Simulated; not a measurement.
Input and command of a calculation (plane waves; scalar-relativistic PAW potentials unless the input names others):

```yaml
crystal:
  lattice:
    - [4.0200394256, 2.3209708445, 2.6318872008]
    - [-4.0200394256, 2.3209708445, 2.6318872008]
    - [0.0, -4.6419416891, 2.6318872008]
  atoms:
    - { symbol: Si, position: [0.707456206, 0.2893498134, 0.5021873482] }
    - { symbol: Si, position: [0.5044230532, 0.7159440266, 0.2775974012] }
    - { symbol: Si, position: [0.2890016588, 0.4933895986, 0.7206508941] }
    - { symbol: O, position: [0.3307214623, 0.6751033914, 0.5024408639] }
    - { symbol: O, position: [0.5049356891, 0.3005237147, 0.7112547654] }
    - { symbol: O, position: [0.685586565, 0.492623447, 0.2968101012] }
    - { symbol: O, position: [-0.005904419, 0.3477160596, 0.6671351443] }
    - { symbol: O, position: [0.6532900571, 0.0088243524, 0.3245143203] }
    - { symbol: O, position: [0.3298242627, 0.6775201559, -0.0029199333] }
basis:
  ecutwfc: 420
kpoints:
  mp_grid: { grid: [6, 6, 6] }
hamiltonian:
  xc: pbe
scf:
  occupations: { method: fixed }
  max_iter: 100
output:
  forces: true
  eigenvalues: true
  stress: true
```

```bash
dft run input.yaml --threads 2 --pin off --max-ram 5120MiB --backend cpu --events-out ev --progress --plain --runs-dir out
```

Abridged log:
```
Basis set: ecut = 420 eV, 2841 PW (Γ), exchange–correlation on 72×72×72 points (8 copies of the dense FFT grid, shifted against one another)
Bands: 33, of which v1, the nominal top of the filled ones, is band 24 counted from 1 (23 counted from 0)
Symmetry: 1 space group operations
k-points: 112 of 216 (time reversal used)
SCF iter   1: F=—  HF=-5321.878278 eV  |F-HF|=—  |Δ(HF+E_count)|=         —  Δρ=2.28e-3  dr2=6.32e-3  ethr=1.77e-3  ⟨swp⟩=4.9  Hψ=16678  notcnv=0  defer=760
SCF iter   2: F=—  HF=-5321.878428 eV  |F-HF|=—  |Δ(HF+E_count)|=   1.50e-4  Δρ=9.09e-4  dr2=9.30e-4  ethr=1.32e-5  ⟨swp⟩=2.9  Hψ=6811  notcnv=0  defer=784
SCF iter   3: F=—  HF=-5321.878693 eV  |F-HF|=—  |Δ(HF+E_count)|=   2.65e-4  Δρ=3.70e-4  dr2=2.44e-4  ethr=1.94e-6  ⟨swp⟩=2.1  Hψ=5441  notcnv=0  defer=672
automatic band count: iteration 3 solves 32 bands in place of 33: the levels show a gap, and the empty bands left out lie too high to hold charge; the band table lists the bands solved (type scf.n_extra_bands for more)
SCF iter   4: F=—  HF=-5321.878755 eV  |F-HF|=—  |Δ(HF+E_count)|=   6.25e-5  Δρ=1.07e-4  dr2=2.08e-5  ethr=5.09e-7  ⟨swp⟩=2.0  Hψ=5439  notcnv=0  defer=672
SCF iter   5: F=—  HF=-5321.878733 eV  |F-HF|=—  |Δ(HF+E_count)|=   2.25e-5  Δρ=6.33e-5  dr2=4.76e-6  ethr=4.34e-8  ⟨swp⟩=2.0  Hψ=5342  notcnv=0  defer=631
SCF iter   6: F=—  HF=-5321.878731 eV  |F-HF|=—  |Δ(HF+E_count)|=   2.20e-6  Δρ=1.41e-5  dr2=2.96e-7  ethr=9.91e-9  ⟨swp⟩=2.0  Hψ=5347  notcnv=0  defer=655
SCF iter   7: F=-5321.878730 eV  HF=-5321.878730 eV  |F-HF|=1.69e-8  |Δ(HF+E_count)|=   2.09e-7  Δρ=3.14e-6  dr2=1.82e-8  ethr=2.08e-10  ⟨swp⟩=14.6  Hψ=20823  notcnv=0
SCF 1 converged in 7 iterations: F = -5321.878730 eV  dr2 = 1.82e-8
SCF converged after 7 iterations
Free energy (F): -5321.878730 eV
Harris-Foulkes:  -5321.878730 eV  (|F-HF|=1.69e-8)
Internal energy: -5321.878730 eV  (E = F + TS)
E sigma→0 (E₀):  -5321.878730 eV
Fermi energy:    0.160859 eV
--- Forces (eV/Å), atoms counted from 1 ---
  atom   1  Si     0.33840440     0.11743513     0.01558955
  atom   2  Si    -0.15451353    -0.43303702     0.06067555
  atom   3  Si    -0.41732233     0.22592963    -0.06833968
  atom   4  O     -0.60726789    -0.01431039    -0.07836369
  atom   5  O     -0.28758337     0.53514545    -0.25205186
  atom   6  O     -0.00778357    -0.06265118     0.32775882
  atom   7  O      0.38028978     0.00773672    -0.02862492
  atom   8  O      0.39326390    -0.24883301     0.13418385
  atom   9  O      0.36249735    -0.12740812    -0.11082295
--- Stress (GPa, compression-positive) ---
        0.500095       0.455377      -0.187356
        0.455376      -1.539090      -0.227551
       -0.187356      -0.227551      -0.313787
  P = ⅓ Tr σ = -0.4509 GPa (-4.509 kbar)
```

One setting here is unusual or wrong in general: fixed occupations typed without regard to the gap (scf.occupations: {"method": "gaussian", "width": 0.05} → {"method": "fixed"}). For this cell it did little harm to the result: the run converged in 7 SCF iterations (reference: 7) with an energy at zero smearing within 0.01 meV/atom of the reference's, pressure -0.45 GPa, largest force 0.658 eV/Å, gap on the mesh 5.47 eV. A reference run from the same start on usual settings converged with pressure -0.45 GPa, largest force 0.658 eV/Å, gap on the mesh 5.47 eV.

It took 19 s on 2 threads of Arm Neoverse V2, with other jobs on the host, peak memory 0.61 GiB.